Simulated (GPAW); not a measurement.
HfB2:

```
Hf B
1.0
     3.14000    0.00000    0.00000
    -1.57000    2.71932    0.00000
     0.00000    0.00000    3.48000
Hf B
1 2
Direct
  0.00000 0.00000 0.00000
  0.66667 0.33333 0.50000
  0.33333 0.66667 0.50000
```

```yaml
Program: GPAW 26.7.0
Task: relaxation of cell and atoms
Functional: PBEsol
Dispersion: D3(BJ)
Potentials_or_basis: PAW data sets generated in the run's folder for this functional
Cutoff: 800 eV
Basis: pw
k_mesh: 7 × 7 × 6
Occupations: fermi-dirac, width 0.05 eV
Spin: no spin polarisation
```

At the start: pressure -9.2 GPa; volume 9.90 Å³/atom.

Problem. How do energy, volume and symmetry change on relaxing?

Solution. Over 7 steps the energy falls by 10.1 meV/atom and the volume is 9.56 Å³/atom (-3.5 %); space group P6/mmm (No. 191, to 0.05 Å).

Step by step:
```
step  energy change (eV)  largest force (eV/Å)  pressure (GPa)  volume (Å³)
   1              0.0000                0.0000           -9.15        29.71
   2             -0.0120                0.0000           -7.18        29.48
   3             -0.0297                0.0000            0.33        28.64
   4             -0.0298                0.0000            0.06        28.67
   5             -0.0301                0.0000           -0.25        28.70
   6             -0.0302                0.0000           -0.24        28.69
   7             -0.0302                0.0000           -0.08        28.68
```

Final structure:
```
Hf B
1.0
     3.10991    0.00000    0.00000
    -1.55495    2.69326    0.00000
     0.00000    0.00000    3.42364
Hf B
1 2
Direct
  0.00000 0.00000 0.00000
  0.66667 0.33333 0.50000
  0.33333 0.66667 0.50000
```

Caveat: the real-space grid changes only in steps as the cell moves; pairwise dispersion overbinds metals, which lowers pressure and volume.

Run time: the PBEsol+D3(BJ) cell relaxation behind this (3 atoms in its input) needed 83 s of wall time on one thread of Arm Neoverse V2. The host was shared with other jobs, which can slow a run.
